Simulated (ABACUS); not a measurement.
A run of ABACUS 3.10.1 is set up as follows.

File INPUT:

```
INPUT_PARAMETERS
suffix              TiSe
calculation         scf
basis_type          pw
pseudo_dir          ./
symmetry            1
dft_functional      pbe
ecutwfc             87
pseudo_rcut         10
nspin               1
nbands              34
ks_solver           dav
smearing_method     fd
smearing_sigma      0.00367493
scf_thr             1e-08
scf_nmax            100
mixing_type         broyden
mixing_beta         0.7
cal_force           1
cal_stress          1
out_chg             1
out_pot             2
out_elf             1
```

File STRU:

```
ATOMIC_SPECIES
Se 78.9710 Se.upf
Ti 47.8670 Ti.upf

LATTICE_CONSTANT
1.8897261246

LATTICE_VECTORS
3.5590000000 0.0000000000 0.0000000000
-1.7795000000 3.0821844121 0.0000000000
0.0000000000 0.0000000000 6.2200000000

ATOMIC_POSITIONS
Direct

Se
0.0
2
0.6666666667 0.3333333333 0.7500000000 1 1 1
0.3333333333 0.6666666667 0.2500000000 1 1 1

Ti
0.0
2
0.0000000000 0.0000000000 0.5000000000 1 1 1
0.0000000000 0.0000000000 0.0000000000 1 1 1
```

KPT

```
K_POINTS
0
Gamma
9 9 5 0 0 0
```

Potentials or basis: PseudoDojo NC SR 0.4.1 PBE standard, plane waves.

Run with:

```bash
$ OMP_NUM_THREADS=1 mpirun -np 4 abacus > log
```

(1) Predict the band gap on the k mesh.

(2) Estimate the pressure.

## Answers

(1) none (metal or under the smearing width).

(2) 4.6 GPa.

Caveat: there are fewer bands than atomic start orbitals, so a level may be missed at k points of high symmetry.

Cost: the PBE single point behind this (4 atoms in its input) took 30 s of wall time on 4 MPI ranks of Intel Xeon Platinum 8488C (Sapphire Rapids). The host was shared with other jobs.
